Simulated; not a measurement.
# GaSb under changes of volume

One of the cells (28.625 Å³/atom); the others are scaled copies at fixed shape and fractional positions:

```xyz
2
Lattice="0.0000 3.0590 3.0590 3.0590 0.0000 3.0590 3.0590 3.0590 0.0000" Properties=species:S:1:pos:R:3 pbc="T T T"
Sb    4.5885    4.5885    4.5885
Ga    0.0000    0.0000    0.0000
```

| Quantity | Value |
| --- | --- |
| Program | unnamed code |
| Functional | r2SCAN |
| Potentials or basis | all-electron LAPW, scalar-relativistic |
| Cutoff | 278 eV (chosen from the basis error) |
| Basis error allowed | 0.001 eV/atom |
| k mesh | 8 × 8 × 8 |
| Occupations | fermi-dirac, width 0.05 eV |
| Spin | no spin polarisation |

```tsv
volume (Å³/atom)	energy over the lowest point (meV/atom)	pressure (GPa)	gap on the mesh (eV)
26.907	23.91	4.3	0.85
27.480	11.14	2.9	0.79
28.052	3.35	1.5	0.63
28.625	0.00	0.4	0.48
29.197	?	?	?
29.770	4.76	-1.6	0.18
30.342	11.99	-2.4	none
```

Question: What does the run at 29.197 Å³/atom give?

Answer: Energy over the lowest point 0.62 meV/atom; pressure -0.7 GPa; gap on the mesh 0.33 eV.

Worked out: A Birch-Murnaghan fit of order 3 (a polynomial in V^(-2/3)) to the other rows has its minimum at 28.82 Å³/atom with B0 = V·E''(V) = 53 GPa and B' = 4.9. It gives 0.62 meV/atom at 29.197 Å³/atom, against the run's 0.62, and -dE/dV = -0.7 GPa, against -0.7.

Energies are extrapolated to zero smearing.

Caveats: spin-orbit coupling is left out, which moves the levels of the heavy elements (some runs).

A mesh can miss the band edges.

A gap of «none» marks a metal or a gap under the smearing width.

Run times: 7 timed runs behind this (r2SCAN single point; inputs of 2 atoms) took 45 to 52 s of wall time each (median 47 s), on one thread of Intel Xeon at 2.5 GHz (Skylake/Cascade Lake). Launch command: `dft run input.yaml --threads 1 --pin off --max-ram 3072MiB --backend cpu --events-out ev --progress --plain --runs-dir out`. The hosts were shared with other jobs. The program was a development build.
